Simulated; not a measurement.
## How far is PAW off for GdCo3B2?

```
Gd Co B
1.0
     5.05900    0.00000    0.00000
    -2.52950    4.38122    0.00000
     0.00000    0.00000    3.01900
Gd Co B
1 3 2
Direct
  0.00000 0.00000 0.00000
  0.50000 0.00000 0.50000
  0.50000 0.50000 0.50000
  0.00000 0.50000 0.50000
  0.33333 0.66667 0.00000
  0.66667 0.33333 0.00000
```

Atoms are numbered in the order listed.

The cell comes from COD entry 1511012, which wasn't checked; take it as a given geometry.

Semilocal functionals without a Hubbard term describe localised f shells poorly; where the shell is localised, the real material differs.

The magnetic state is the one reached from the start moments; no search over orders was made, so it needn't be the ground state.

Spin–orbit coupling is left out, though it moves levels of the heavy atoms by tenths of an eV or more.

Methods: DFT, PBE, PAW with the program's default frozen-core files, scalar-relativistic; DFT, PBE, all-electron PAW with datasets made for the crystal, scalar-relativistic; DFT, PBE, all-electron LAPW, scalar-relativistic.

For PAW: a Γ-centred 7×7×10 k mesh, Fermi–Dirac smearing of 0.05 eV, cutoff 420 eV, spin-polarised from start moments Gd1 7, Co2 2, Co3 2, Co4 2 μB. The crystal-made all-electron datasets (AE datasets) take a cutoff of 320 eV at this cell. LAPW targets a basis error of 0.5 meV/atom. The runs share mesh, smearing and spin set-up. Plane-wave (PAW) pressures include the program's estimate of the Pulay term.

Stress and pressure are positive in compression.

Levels count from the Fermi level.

```tsv
quantity	PAW	AE datasets	LAPW
pressure (GPa)	-3.07	-3.12	-3.12
stress xx (GPa)	-3.10	-3.16	-3.16
stress zz (GPa)	-3.02	-3.03	-3.03
moment of the cell (μB)	6.950	6.950	6.950
highest filled spin-up level at L (eV)	-0.140	-0.142	-0.142
lowest empty spin-up level at L (eV)	0.169	0.166	0.166
highest filled spin-up level at A (eV)	-0.144	-0.139	-0.139
lowest empty spin-up level at A (eV)	0.535	0.529	0.529
```

PAW's pressure differs from the LAPW value by +0.04 GPa.

Time and hardware: 3 timed runs behind this (inputs of 6 atoms) took 48 s to 2.1 min of wall time each, on 2 threads (processor not recorded). The program was a development build.
